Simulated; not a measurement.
How fast does H move in BP?

Method: DFT PBE, scalar-relativistic, plane waves, PAW. Run with 420 eV cutoff, 2×2×2 k-mesh, shifted by half a step, Gaussian smearing of 0.02 eV, no spin polarisation.

Host crystal, relaxed:

```
CELL_PARAMETERS angstrom
3.19974 0.00000 0.00000
-1.59987 2.77106 0.00000
0.00000 0.00000 5.30562
ATOMIC_POSITIONS crystal
B 0.66667 0.33333 0.50038
B 0.33333 0.66667 0.00038
P 0.66667 0.33333 0.87462
P 0.33333 0.66667 0.37462
```

In a supercell of 32 host sites with charge +1, interstitial H hops to an equivalent place, moving 1.18 Å. Climbing-image nudged elastic band at fixed cell; the order of the saddle wasn't checked, and the small cell leaves errors of about a tenth of an eV. Zero-point motion and tunnelling, which matter for H, are left out.

| image | path (Å) | E − E(0) (eV) |
| --- | --- | --- |
| 0 | 0.00 | 0.000 |
| 1 | 0.31 | 0.010 |
| 2 | 0.62 | 0.128 |
| 3 | 0.94 | 0.326 |
| 4 | 1.25 | 0.128 |
| 5 | 1.56 | 0.010 |
| 6 | 1.87 | 0.000 |

Task: What are the barriers forward and back, and what attempt frequency does the shape suggest?

Result: Forward 0.33 eV, back 0.33 eV, the ends being level. For a sinusoidal profile E_b sin²(πx/l), with the H atom alone moving, ν = (1/l)√(E_b/2m) = 3.3×10¹³ s⁻¹, within an order of magnitude of the customary 10¹³ s⁻¹; a true prefactor needs the vibrations at the minimum and at the saddle.

Task: With ν = 10¹³ s⁻¹, give the forward jump rate along this one path, the wait 1/k for that jump, the diffusivity D ≈ l²k and the distance √(Dt) covered in an hour at 300, 600 and 1000 K, taking the host as solid throughout.

Result: k = ν exp(−E_b/k_BT):
```tsv
T (K)	k (1/s)	wait (s)	D (cm²/s)	√(Dt) in 1 h (nm)
300	3.4×10⁷	3.0×10⁻⁸	4.7×10⁻⁹	4.1×10⁴
600	1.8×10¹⁰	5.4×10⁻¹¹	2.6×10⁻⁶	9.6×10⁵
1000	2.3×10¹¹	4.4×10⁻¹²	3.2×10⁻⁵	3.4×10⁶
```

D = l²k holds for six equivalent jumps in three dimensions (z l²k/6) and is a scale otherwise. Long-range transport needs a connected net of such jumps, and traps slow it. D is that of an interstitial already there. An error of 0.1 eV in the barrier changes k by a factor of 48 at 300 K and 3.2 at 1000 K.

Cost: 1 run of about 2.7 core-minutes, on AMD EPYC 9R45 (Zen 5) (shared hosts).